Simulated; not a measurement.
# ³⁷Cl NMR of the central transition in Cs2HgI2Cl2

Cell: a refined structure from the COD, ions relaxed with PBE at fixed cell.

Space group P2_1 (No. 4); a = 8.0095, b = 7.7557, c = 9.8426 Å, β = 108.16°.

| site | Wyckoff | site symmetry | x | y | z |
| --- | --- | --- | --- | --- | --- |
| Cs1 | 2a | 1 | 0.1980 | 0.1134 | 0.0524 |
| Cs3 | 2a | 1 | 0.1951 | 0.1136 | 0.5468 |
| Hg | 2a | 1 | 0.7453 | 0.1136 | 0.1863 |
| I7 | 2a | 1 | 0.6050 | 0.1131 | 0.8935 |
| I9 | 2a | 1 | 0.6106 | 0.1131 | 0.4112 |
| Cl11 | 2a | 1 | 0.9848 | 0.8674 | 0.2460 |
| Cl13 | 2a | 1 | 0.9844 | 0.3596 | 0.2460 |

One atom of each set is listed.

The numbers come from a DFT calculation (PBE, plane waves and PAW, scalar-relativistic, 420 eV cutoff, Γ-centred 4×4×3 k-points, Fermi–Dirac smearing 0.02 eV).

³⁷Cl has I = 3/2 and Q = -63.93 mb (Pyykkö 2018); at 14.1 T its Larmor frequency is ν₀ = 49.0 MHz. Only the quadrupole interaction is simulated: positions count from each site's isotropic chemical shift, and shift anisotropy, dipolar and J coupling are left out.

Question: Give C_Q, η, the quadrupolar product P_Q = |C_Q|(1 + η²/3)^½, the second-order isotropic shift and the breadth of the pattern (static powder) for each Cl site.

Answer: 

```tsv
site	first shell	C_Q (MHz)	η	P_Q (MHz)	δ_QIS (ppm)	breadth (kHz)
Cl11	1 Hg at 2.64 Å	-15.2	0.03	15.2	-2392	628
Cl13	1 Hg at 2.64 Å	-15.2	0.03	15.2	-2418	634
```

δ_QIS = −(ν_Q²/30ν₀²)[I(I+1) − 3/4](1 + η²/3) × 10⁶ ppm with ν_Q = 3|C_Q|/[2I(2I−1)]; it falls as 1/B₀² in ppm, and the breadth as 1/B₀ in kHz.

At Cl11 and Cl13 V_zz points along its bond to Hg (within 3°) in each case.

With ν_Q/ν₀ up to 0.16, terms beyond second order are no longer negligible.

Without spin–orbit coupling the gradients at and beside Hg can be off by some per cent, at some sites by more.

The relaxation (4 steps) took 7.8 min of wall time (7.8 min of CPU time) and 1.5 GiB at its peak, on 1 thread of Arm Neoverse V2 (aarch64; 28 cores open to the job, memory cap 3.0 GiB, no GPU), a shared host with a load of 0.8 a core.
